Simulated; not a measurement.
**CdTe: ideal shear of a crystal plane**

These are results of an electronic-structure code, DFT PBE, scalar-relativistic, plane waves, PAW, not measurements. Cutoff 420 eV, Γ-centred 8×8×3 k-points, Gaussian smearing of 0.05 eV. No spin polarisation. Energies are free energies at this smearing, counted from the undisturbed cell; pressure is positive in compression.

Zero of the scan (relaxed at this level):

```yaml
crystal:
  lattice:
    - [3.30869, -3.30869, 0.00000]
    - [3.30869, 0.00000, -3.30869]
    - [6.61737, 6.61737, 6.61737]
  atoms:
    - { symbol: Cd, position: [0.66667, 0.66667, 0.12503] }
    - { symbol: Cd, position: [0.00000, 0.00000, 0.79170] }
    - { symbol: Cd, position: [0.33333, 0.33333, 0.45837] }
    - { symbol: Te, position: [0.66667, 0.66667, 0.87503] }
    - { symbol: Te, position: [0.00000, 0.00000, 0.54170] }
    - { symbol: Te, position: [0.33333, 0.33333, 0.20837] }
```

The cut lies on the cell's a–b face, a (1 -1 1) plane (indices in the standard cell, whose axes needn't be the Cartesian ones shown) of area 18.96 Å², between layers 2.87 Å apart. Vector c is tilted by f times 1·a + 0·b (length 4.679 Å) with the atoms' Cartesian places fixed: one unrelaxed fault a cell. The traction is dγ/du, the slope of γ against the slip u in Å. Some rows repeat others by symmetry and weren't run.

| f | γ (mJ/m²) | traction (GPa) |
| --- | --- | --- |
| 0.0000 | 0 | 0.0 |
| 0.1000 | 27 | 1.2 |
| 0.2000 | 116 | 2.6 |
| 0.3000 | 262 | 3.4 |
| 0.4000 | 412 | 2.7 |
| 0.5000 | 480 | 0.0 |
| 0.6000 | 412 | -2.7 |
| 0.7000 | 262 | -3.4 |
| 0.8000 | 116 | -2.6 |
| 0.9000 | 27 | -1.2 |

Read off the first barrier and the stress needed to climb it, and compare with Frenkel's sinusoid.

The first sampled maximum lies at f = 0.500, a slip of 2.34 Å, with γ ≈ 480 mJ/m², which stands in for the unstable fault energy γ_us, and the steepest sampled slope before it is 3.4 GPa. A sinusoid γ = γ_us sin²(πu/λ) with its maximum there has λ = 4.68 Å and a largest slope πγ_us/λ = 3.2 GPa (1 mJ/m² per Å = 0.01 GPa). The stand-in is too high: the stress and forces give a traction of 0.9 GPa across the line at this point, so it is no saddle, and slip that bends off the line crosses lower.

Is there a metastable fault on this line?

Apart from points where γ returns to about zero, no local minimum shows among the samples, so at this sampling the line offers no fault for a dislocation to split on; a fault can still lie off the line.

The cut is rigid; relaxing the faces lowers these energies and usually the stresses.

Cost: 6 runs of about 12 core-minutes in all, on AMD EPYC 7R43 (Zen 3) (shared hosts).